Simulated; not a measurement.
## Relaxing Hf4S8F

Level of theory: DFT PBE+D3(BJ), scalar-relativistic, plane waves, PAW. Run with 420 eV cutoff, 3×3×3 k-mesh, Gaussian smearing of 0.02 eV, no spin polarisation.

What was changed: F interstitial, charge -1, atoms relaxed.

Spin–orbit coupling is left out, which can shift energies with elements as heavy as these.

In a supercell of 13 atoms the defect feels its periodic images.

Spin polarisation was left out.

Command:

```bash
dft run input.yaml --threads 4 --pin off --max-ram 10240MiB --backend cpu --events-out ev --progress --plain --runs-dir out
```

Input:

```yaml
crystal:
  lattice:
    - [1.802931428, -3.1227688359, 5.7703877395]
    - [1.802931428, -3.1227688359, -5.7703877395]
    - [3.6058628561, 6.2455376718, 0.0]
  atoms:
    - { symbol: Hf, position: [0.5, 0.5, 0.5] }
    - { symbol: Hf, position: [0.0, 1.0, 0.5] }
    - { symbol: Hf, position: [0.5, 0.5, 0.0] }
    - { symbol: Hf, position: [0.0, 1.0, 0.0] }
    - { symbol: S, position: [0.0404696602, 0.2928636731, 0.3333333333] }
    - { symbol: S, position: [0.5404696602, 0.7928636731, 0.3333333333] }
    - { symbol: S, position: [0.0404696602, 0.2928636731, 0.8333333333] }
    - { symbol: S, position: [0.5404696602, 0.7928636731, 0.8333333333] }
    - { symbol: S, position: [0.4595303398, 0.2071363269, 0.1666666667] }
    - { symbol: S, position: [0.9595303398, 0.7071363269, 0.1666666667] }
    - { symbol: S, position: [0.4595303398, 0.2071363269, 0.6666666667] }
    - { symbol: S, position: [0.9595303398, 0.7071363269, 0.6666666667] }
    - { symbol: F, position: [0.2412850944, 0.7280577762, -0.0056860461] }
total_charge: -1
basis:
  ecutwfc: 420
  xc_grid: 2
kpoints:
  mp_grid: { grid: [3, 3, 3], shift: [0.0, 0.0, 0.0] }
hamiltonian:
  xc: pbe
  dispersion: d3bj
scf:
  occupations: { method: gaussian, width: 0.02 }
output:
  forces: true
  stress: false
  eigenvalues: true
  write_density: true
  write_potential: true
  elf: true
  volumetric_format: npy
relax:
  adjacent_minimum: "off"
  f_tol: 0.02
  max_steps: 60
```

F is the free energy.

Steps:

```
step F − F(1) (eV) largest force component (eV/Å)
   1         0.0000                           0.922
   2        -0.7383                           1.537
   3        -1.2923                           2.166
   4        -1.5196                           2.222
   5        -1.7753                           0.659
   6        -1.8811                           0.515
   7        -1.9282                           0.072
   8        -1.9295                           0.007
```

Relaxed structure:

```xyz
13
Lattice="1.8029 -3.1228 5.7704 1.8029 -3.1228 -5.7704 3.6059 6.2455 0.0000" Properties=species:S:1:pos:R:3 pbc="T T T"
Hf    3.5812    0.0373    0.0066
Hf    3.6186   -0.0281   -5.7642
Hf    1.8478   -3.0889   -0.6741
Hf    1.7467   -3.1473   -5.0855
S     1.6511    0.9613   -1.2600
S     3.8558   -1.9293   -1.5864
S     3.4584    4.4381   -1.3021
S     5.5657    0.7879   -1.3019
S     1.9383   -1.3070    1.3133
S     3.4366   -3.9015    1.3134
S     3.7458    2.1709    1.2724
S     5.1476   -1.1836    1.5988
F     1.7981   -3.1178   -2.8799
```

The structure is monoclinic, space group C2/m (No. 12). The conventional cell has a = 11.541 Å, b = 7.212 Å, c = 8.503 Å, α = 90.00°, β = 132.74°, γ = 90.00°. Around Hf (site symmetry 2) lie 6 S at 2.49 to 2.55 Å. Hf (site symmetry m) has 1 F at 2.21 Å and 3 S at 2.45 to 2.49 Å as nearest neighbours. S (site symmetry m) has 3 Hf at 2.49 to 2.77 Å as nearest neighbours. Around S (site symmetry m) lie 3 Hf at 2.49 to 2.55 Å and 1 F at 2.71 Å. S (site symmetry 1) is surrounded by 3 Hf at 2.45 to 2.67 Å. F (site symmetry 2/m) has 2 Hf at 2.21 Å as nearest neighbours.

The run converged. Time: 98 s on 4 threads of Arm Neoverse V2, on a shared host, peak memory 0.97 GiB.